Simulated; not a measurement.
## How much do the gradients of SiO2 depend on the method?

Cell: an entry of the Crystallography Open Database (COD; perhaps a calculated or model structure) whose atoms were relaxed with PBE, the cell held.

```cif
data_SiO2
_symmetry_space_group_name_H-M 'Ima2'
_symmetry_Int_Tables_number 46
_cell_length_a 10.2170
_cell_length_b 7.9579
_cell_length_c 4.9565
_cell_angle_alpha 90.000
_cell_angle_beta 90.000
_cell_angle_gamma 90.000
loop_
_atom_site_label
_atom_site_type_symbol
_atom_site_symmetry_multiplicity
_atom_site_Wyckoff_symbol
_atom_site_fract_x
_atom_site_fract_y
_atom_site_fract_z
Si Si 8 c 0.8972 0.3580 0.5002
O5 O 8 c 0.9194 0.1911 0.3153
O9 O 4 b 0.7500 0.4317 0.4544
O11 O 4 a 0.5000 0.0000 0.9093
```

One atom of each set is listed; the run and its k-mesh use a cell of 12 atoms with edges of 6.93, 6.93, 6.93 Å.

First run. Computed with an electronic-structure code: DFT, PBE, plane waves and PAW, scalar-relativistic, 420 eV cutoff, Γ-centred 5×5×5 k-points, Fermi–Dirac smearing 0.02 eV.

| site | V_zz (10²¹ V/m²) | η |
| --- | --- | --- |
| Si | -0.65 | 0.77 |
| O5 | 8.86 | 0.32 |
| O9 | 8.62 | 0.35 |
| O11 | 9.50 | 0.17 |

Second run. The same atoms and settings, except that the functional is r2SCAN and the cutoff is 500 eV.

**Question.** What does the second run give?

**Answer.** 

| site | V_zz | η | change of V_zz |
| --- | --- | --- | --- |
| Si | -0.64 | 0.75 | +0.01 |
| O5 | 8.76 | 0.32 | -0.10 |
| O9 | 8.50 | 0.35 | -0.12 |
| O11 | 9.40 | 0.18 | -0.10 |

The largest change of V_zz is on O9, from 8.62 to 8.50. In per cent, |V_zz| changes by -2 on Si, -1 on O (all sites that start above 0.5).

For the second run: The largest force is 0.4 eV/Å, so the atoms aren't at the calculated equilibrium and relaxing them would move these values.

Cost: two timed runs behind this (inputs of 12 atoms) took 59 s of wall time each, on one thread of Arm Neoverse V2. Launch command: `dft run input.yaml --threads 1 --pin off --max-ram 2560MiB --backend cpu --events-out ev --progress --plain --runs-dir out`. The hosts were shared, and the program was a development build.
